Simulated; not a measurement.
# Sc2Si2O7: a ladder of calculations

Cell of run 1: a structure deposited in the COD.

```cif
data_Sc2Si2O7
_symmetry_space_group_name_H-M 'C2/m'
_symmetry_Int_Tables_number 12
_cell_length_a 6.5600
_cell_length_b 8.5800
_cell_length_c 4.7400
_cell_angle_alpha 90.000
_cell_angle_beta 103.130
_cell_angle_gamma 90.000
loop_
_atom_site_label
_atom_site_type_symbol
_atom_site_symmetry_multiplicity
_atom_site_Wyckoff_symbol
_atom_site_fract_x
_atom_site_fract_y
_atom_site_fract_z
Sc Sc 4 h 0.5000 0.8000 0.5000
Si Si 4 i 0.2220 0.0000 0.9360
O5 O 2 a 0.0000 0.0000 0.0000
O6 O 4 i 0.4030 0.0000 0.2330
O8 O 8 j 0.2500 0.1500 0.7310
```

One atom of each set is listed; the run and its k-mesh use a cell of 11 atoms with edges of 5.40, 5.40, 4.74 Å.

Relaxed positions (PBE, cell held):

Sc (0.5000, 0.8105, 0.5000)
Si (0.2233, 0.0000, 0.9062)
O5 (0.0000, 0.0000, 0.0000)
O6 (0.3947, 0.0000, 0.2196)
O8 (0.2345, 0.1575, 0.7111)

All runs are DFT with the program (plane waves and PAW, scalar-relativistic unless spin–orbit coupling is named, Γ-centred meshes, Fermi–Dirac smearing where given) in this cell.

Run 1: PBE, atoms as given; 420 eV, 5×5×5 k-points, smearing 0.02 eV.
Run 2: PBE, atoms relaxed; 420 eV, 5×5×5 k-points, smearing 0.02 eV.
Run 3: r2SCAN, at the relaxed atoms; 500 eV, 5×5×5 k-points, smearing 0.02 eV.

| run | Sc V_zz (η) | Si V_zz (η) | O5 V_zz (η) | O6 V_zz (η) | O8 V_zz (η) |
| --- | --- | --- | --- | --- | --- |
| 1 | 2.99 (0.39) | 1.57 (0.44) | 7.87 (0.12) | -5.63 (0.73) | 5.50 (0.39) |
| 2 | 3.87 (0.39) | 1.98 (0.35) | 9.76 (0.13) | 5.90 (0.83) | 5.08 (0.41) |
| 3 | ? | ? | ? | ? | ? |

V_zz in 10²¹ V/m².

Task: Estimate the row of run 3.

Result: Sc: 3.90 (0.38); Si: 1.98 (0.34); O5: 9.61 (0.14); O6: 5.90 (0.86); O8: 4.96 (0.40). It lies nearest to run 2, from whose tensors on these sites it differs by 0.20 at most (largest principal value of the difference, on O8). Taken one at a time, the positions of the atoms (as given or relaxed) move the tensors on these sites by up to 2.66 (largest principal value of the change, on O5), the functional (r2SCAN with its higher cutoff) by 0.20 (O8). On some sites the largest principal value moves to another axis from run to run, and the sign of V_zz can flip with it.

The database positions were far from equilibrium, so the relaxed structure may not be the compound's real one. In runs 1, 3 the atoms aren't at the calculated equilibrium (largest force 4.3, 0.37 eV/Å). The cell isn't the equilibrium one in runs 1, 3 (calculated pressure 2, -5 GPa, with larger principal stresses), and the entry's cell may itself be off. Run 1: The database positions are far from the calculated equilibrium, so these values describe the entry as written and may be far from the real compound's.

Time and hardware: 3 timed runs behind this (inputs of 11 atoms) took 9.5 to 40 s of wall time each, on one thread of Intel Xeon 6975P-C (Granite Rapids). Launch command: `dft run input.yaml --threads 1 --pin off --max-ram 2560MiB --backend cpu --events-out ev --progress --plain --runs-dir out`. The hosts were shared, so the times are rough. The program was a development build.
